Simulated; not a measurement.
YS: pressure and energy less free atoms against volume per atom

All results are calculated. Periodic Kohn-Sham DFT of a crystal at fixed atoms; pressure and stress are positive in compression; the energy is the free energy less that of spherical unpolarised free atoms; site moments are those in the method's own spheres, positive along +z.

Cell of the first row (space group Fm-3m, No. 225):
```
cell vectors (Å)
   0.0000     2.7157     2.7157
   2.7157     0.0000     2.7157
   2.7157     2.7157     0.0000
atoms (fractions of the cell vectors)
Y   0.50000  0.50000  0.50000
S   0.00000  0.00000  0.00000
```

Settings of every row: method all-electron LAPW; functional LDA; relativity scalar; k mesh 10x10x10; filling fermi-dirac; smearing width 0.03 eV; basis error target 0.25 meV/atom; nucleus gaussian.

Atom start moment: 0 on all atoms.

Limits: the cell comes from a prototype or a list of computed structures and needn't be the stable phase.

| row | volume per atom (Å³) | pressure (GPa) | energy less free atoms (eV/atom) |
| --- | --- | --- | --- |
| 1 | 20.028 | -0.826 | -7.1055 |
| 2 | 20.555 | ? | ? |
| 3 | 21.082 | -5.713 | -7.0833 |
| 4 | 21.609 | -7.682 | -7.0612 |
| 5 | 22.136 | -9.386 | -7.033 |

Question: what pressure and energy less free atoms should row 2 give?

Worked fit of pressure. Take u = (V_r/V)^(2/3) − 1 with V_r = 21.346 Å³ an atom, which is twice the finite (Eulerian) strain; such expansions in the strain, on which the Birch-Murnaghan equation of state is built, carry the rest volume and the bulk modulus. The shown rows have u = 0.0434, 0.00833, -0.00813, -0.02394. Least squares give pressure = −6.7354 + 119.743 × u + 378.16 × u² GPa; a straight line predicts inner rows, each left out in turn, worse (root mean square 0.26 against 0.0038 GPa). The rows lie off it by 0.000, -0.001, 0.002, -0.001. The withheld row has u = 0.02549, so the fit gives −6.7354 + 119.743 × (0.02549) + 378.16 × (0.02549)² = -3.437 GPa.

The calculation gave -3.443 GPa. The fit lies 0.006 GPa (0.07 % of the column's range) above it; its largest miss of a shown row is 0.002 GPa.

Worked fit of energy less free atoms. Take u = (V_r/V)^(2/3) − 1 with V_r = 21.346 Å³ an atom, which is twice the finite (Eulerian) strain; such expansions in the strain, on which the Birch-Murnaghan equation of state is built, carry the rest volume and the bulk modulus. The shown rows have u = 0.0434, 0.00833, -0.00813, -0.02394. Least squares give energy less free atoms = −7.07305 − 1.3441 × u + 13.741 × u² eV/atom; a straight line predicts inner rows, each left out in turn, worse (root mean square 0.0095 against 2.5e-05 eV/atom). All shown rows lie on it to the printed digit. The withheld row has u = 0.02549, so the fit gives −7.07305 − 1.3441 × (0.02549) + 13.741 × (0.02549)² = -7.0984 eV/atom.

The calculation gave -7.0984 eV/atom. The fit meets it to the printed digit.

Time and hardware: 5 timed runs behind this (inputs of 2 atoms) took 11 to 15 s of wall time each (median 11 s), on one thread (processor not recorded). The program was a development build.
